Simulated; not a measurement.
The system is ZrB.

```
CELL_PARAMETERS angstrom
0.00000 2.32500 2.32500
2.32500 0.00000 2.32500
2.32500 2.32500 0.00000
ATOMIC_POSITIONS crystal
Zr 0.00000 0.00000 0.00000
B 0.50000 0.50000 0.50000
```

| Quantity | Value |
| --- | --- |
| Program | unnamed code |
| Task | relaxation of cell and atoms |
| Functional | HF |
| Potentials or basis | built-in PAW |
| Cutoff | 420 eV (not typed: the program's choice for these potentials) |
| k mesh | 5 × 5 × 5 |
| Occupations | fermi-dirac, width 0.05 eV |
| Spin | no spin polarisation |

At the start: volume 12.57 Å³/atom.

**Question.** Where does the relaxation end?

**Answer.** It ends after 8 steps and the volume is 15.68 Å³/atom (+24.8 %); space group Fm-3m (No. 225, to 0.05 Å).

Step by step:
```tsv
step	energy change (eV)	largest force (eV/Å)	volume (Å³)
1	0.0000	0.0000	25.14
2	-0.7576	0.0000	28.99
3	-0.8475	0.0000	30.72
4	-0.8528	0.0000	31.26
5	-0.8529	0.0000	31.31
6	-0.8621	0.0000	31.31
7	-0.8621	0.0000	31.37
8	-0.8622	0.0000	31.37
```

Final structure:
```cif
data_structure
_symmetry_space_group_name_H-M 'P 1'
_symmetry_Int_Tables_number 1
_cell_length_a 3.5400
_cell_length_b 3.5400
_cell_length_c 3.5400
_cell_angle_alpha 60.000
_cell_angle_beta 60.000
_cell_angle_gamma 60.000
_cell_volume 31.37
loop_
_atom_site_label
_atom_site_type_symbol
_atom_site_fract_x
_atom_site_fract_y
_atom_site_fract_z
_atom_site_occupancy
Zr1 Zr 0.00000 0.00000 0.00000 1
B1 B 0.50000 0.50000 0.50000 1
```

Caveat: the k mesh is coarse (spacing up to 0.47 Å⁻¹), so the values aren't converged, least of all with exact exchange; the volume moved by over 15 %; the plane-wave basis is chosen anew once the cell has moved, so the energies of steps on either side of that aren't comparable; the volume moved by +25 % from the deposited cell, more than functionals usually miss; the PAW data sets come from PBE, with cores solved anew for the run's functional, which leaves a small shift of forces and pressure.

Cost: the HF cell relaxation behind this (2 atoms in its input) took 2.1 min of wall time on one NVIDIA H100 GPU, with 2 threads of AMD EPYC 7R13 (Zen 3). The host was shared, so the time is rough. The program was a development build.
